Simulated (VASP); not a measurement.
GaP: single point with LDA

Crystal: GaP.

```xyz
4
Lattice="3.7990 0.0000 0.0000 -1.8995 3.2900 0.0000 0.0000 0.0000 6.2651" Properties=species:S:1:pos:R:3 pbc="T T T"
Ga    1.8995    1.0967    3.1332
Ga    0.0000    2.1934    0.0007
P     1.8995    1.0967    5.4750
P     0.0000    2.1934    2.3425
```

Measurements of this composition are mostly on another form, of space group No. 216.

* Program: VASP 6.6.1
* Task: single point
* Functional: LDA
* Potentials or basis: VASP PAW LDA potentials, release 64 (Ga_d, P)
* Cutoff: 520 eV
* k mesh: 9 × 9 × 4
* Occupations: gaussian, width 0.02 eV
* Spin: no spin polarisation

* Pressure: 0.2 GPa
* Band gap on the k mesh: 1.30 eV, direct

Levels at points of the mesh, in eV from the valence-band top:
```tsv
k point	band 15	band 16	band 17	band 18	band 19	band 20	band 21	band 22
(0.00, 0.00, 0.00)	-1.31	-0.20	0.00	0.00	1.30	1.92	3.53	3.53
(0.00, 0.00, 0.50)	-0.75	-0.75	-0.75	-0.75	2.09	2.09	4.33	4.33
```

It took 58 s on 1 thread of Intel(R) Xeon(R) Platinum 8488C (Sapphire Rapids), on a shared host, peak memory 0.19 GiB.

Caveat: an odd mesh through Γ misses points on the zone boundary, where band edges often lie.
